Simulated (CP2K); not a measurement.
**FeO (Wuestite) under changes of volume**

One of the cells (10.013 Å³/atom); the others are scaled copies at fixed shape and fractional positions:

```
Fe O
1.0
     3.04820    0.00000    0.00000
     1.52410    2.63982    0.00000
     1.52410    0.87994    2.48884
Fe O
1 1
Direct
  0.00000 0.00000 0.00000
  0.50000 0.50000 0.50000
```

* Program: CP2K 2026.2
* Functional: LDA
* Potentials or basis: GTH_POTENTIALS Fe GTH-PADE-q16, O GTH-PADE-q6; TZVP-MOLOPT-PBE-GTH basis
* Density cutoff: 8163 eV
* k mesh: 11 × 11 × 11
* Occupations: fermi-dirac, width 0.05 eV
* Spin: collinear spin, ferromagnetic start
* Starting moments: [3.0, 0.0] μB

| volume (Å³/atom) | energy over the lowest point (meV/atom) | pressure (GPa) |
| --- | --- | --- |
| 9.413 | 0.00 | -3.6 |
| 9.613 | 7.40 | -8.0 |
| 9.813 | 19.91 | -11.8 |
| 10.013 | 36.93 | -15.2 |
| 10.214 | 57.97 | -18.2 |
| 10.414 | ? | ? |
| 10.614 | 110.36 | -23.3 |

Question: What does the run at 10.414 Å³/atom give?

Answer: Energy over the lowest point 82.58 meV/atom; pressure -20.9 GPa.

Worked out: A Birch-Murnaghan fit of order 3 (a polynomial in V^(-2/3)) to the other rows has its minimum at 9.25 Å³/atom, just outside them, with B0 = V·E''(V) = 230 GPa and B' = 4.4. It gives 82.59 meV/atom at 10.414 Å³/atom, against the run's 82.58, and -dE/dV = -21.0 GPa, against -20.9.

Energies are extrapolated to zero smearing.

Caveats: the basis of atomic orbitals isn't converged, which shifts pressures, moduli and gaps; a cell with one magnetic atom can't hold antiferromagnetic order, which such compounds often take.

Time and hardware: 7 timed runs behind this (LDA single point; inputs of 2 atoms) needed 1.8 to 3.9 min of wall time each (median 2.6 min), on 2 threads of Intel Xeon Platinum 8375C (Ice Lake). Launch command: `OMP_NUM_THREADS=2 cp2k.psmp -i feo_eos.inp -o feo_eos.out`. The hosts were shared with other jobs.
